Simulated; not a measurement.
Compressing MnV: a fit and a missing row

MnV, Pm-3m, a = 2.978 Å. The structure is a COD entry; whether it is the stable form wasn't checked. The program: r2SCAN, PAW, 500 eV, Γ-centred 14×14×14 mesh on 2 atoms, Gaussian smearing 0.10 eV; collinear spin, largest moment 2.7 μB. Symmetry fixes shape and atoms, so the cell is only scaled; pressure is positive in compression.

```
V (Å³/atom) P (GPa)
     11.618        ?
     12.014     9.36
     12.411     6.09
     12.807     2.83
     13.203     0.00
     13.599    -2.42
     13.995    -4.56
     14.523    -7.21
```

Take V0 = 13.203 Å³/atom, fit the third-order Birch–Murnaghan form to the other rows, and predict the missing pressure.

With the Eulerian strain f = ½[(V0/V)^(2/3) − 1] and y = P/[3f(1 + 2f)^(5/2)], the form is the line y = B0 + 1.5 B0 (B0′ − 4) f. Rows (f, y): 0.03247, 82.1; 0.02105, 87.0; 0.01025, 87.5; -0.00975, 86.9; -0.01905, 87.9; -0.03078, 91.5. Means f = 0.0006983, y = 87.150; Σ(Δf)² = 0.003005, ΣΔfΔy = -0.3093; the slope is their ratio. y = 87.22 − 102.9 f GPa, so B0 = 87.2 GPa and B0′ = 4 + 2 × (-102.9)/(3 × 87.22) = 3.21. At V = 11.618, f = 0.04450, y = 82.64 and P = 13.65 GPa. The run gave 11.85 GPa, so the fit is 1.80 GPa too high, 9.4 % of the span of the series, against an rms of 0.11 GPa on the fitted rows. The row lies outside the fitted range. A fourth-order term fitted to the same rows gives P = 13.54 GPa at this row's volume (the line 13.65, the run 11.85), no gain. The records add, with no proof that it causes the miss: the moment goes from 2.00 to 1.60 μB between the run one row down and this one.

The largest moment runs from 1.60 to 3.10 μB along the series, so B0 and B0′ hold the change of the moment too.

The state reached may not be the lowest one.

Wall times with 2 atoms in the input, where recorded: r2SCAN single point (7 runs), 28 to 99 s each; r2SCAN cell relaxation, 47 s. They ran on one thread of Arm Neoverse V1 or Arm Neoverse V2. Launch command: `dft run input.yaml --threads 1 --pin off --max-ram 2560MiB --backend cpu --events-out ev --progress --plain --runs-dir out`. This isn't a like-for-like benchmark. The hosts were shared with other jobs. The program was a development build.
